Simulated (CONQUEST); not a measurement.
Runs of CONQUEST 1.3 on AlIr. It takes space group Pm-3m (No. 221, cubic). Conventional cell: a = 2.995 Å, b = 2.995 Å, c = 2.995 Å, α = 90.00°, β = 90.00°, γ = 90.00°. Around Ir (site symmetry m-3m) lie 8 Al at 2.59 Å. Around Al (site symmetry m-3m) lie 8 Ir at 2.59 Å. The cell comes from a database or a generator and needn't be the stable form of this composition.

```csv
task,level,potentials or basis,spin,fixed moment (μB),cell,k mesh,smearing,other keys,gap on the mesh (eV),pressure (GPa),moment (μB)
single point,PBEsol,"PseudoDojo NC PBE, SZP, grid cutoff 80 Ha",off,-,volume scaled by 1.04,7 × 7 × 7,fermi-dirac 0.1 eV,-,none,-0.4,-
band structure,LDA-VWN,"PseudoDojo NC LDA, SZP, grid cutoff 80 Ha","collinear, ferromagnetic start",1,as given,9 × 9 × 9,fermi-dirac 0.01 eV,General.NeutralAtom = F; SC.MaxPulay = 2,-,-,1.00
single point,AM05,"PseudoDojo NC PBE, DZP, grid cutoff 80 Ha",off,-,"atoms moved at random, drawn with an rms of 0.02 Å",6 × 6 × 6,fermi-dirac 0.027 eV,-,none,2.7,-
single point,LDA-VWN,"PseudoDojo NC LDA, SZP, grid cutoff 80 Ha","collinear, ferromagnetic start",1,as given,9 × 9 × 9,fermi-dirac 0.01 eV,General.NeutralAtom = F; SC.MaxPulay = 2,-,(a),1.00
```

**Question.** Estimate the missing entries.

**Answer.** (a) 9.7.

Caveats: the basis of atomic orbitals isn't converged, which shifts pressures, moduli and gaps; the atomic basis is small (some runs); the potentials were made for another functional, which shifts forces and pressure (some runs); the total moment is fixed, so each spin has its own Fermi level (some runs).

A k mesh can miss the band edges, and the runs leave out spin-orbit coupling on Ir.

A gap of «none» marks a metal or a gap under the smearing width.

Wall-clock times: LDA-VWN band structure, 6.2 s; PBEsol single point, 23 s; AM05 single point, 36 s; LDA-VWN single point, 3.2 min. They ran on one thread of Intel Xeon Platinum 8488C (Sapphire Rapids). Launch command of the longest: `OMP_NUM_THREADS=1 Conquest`. The times give a sense of scale, and aren't a controlled comparison. The hosts were shared with other jobs, which can slow a run.
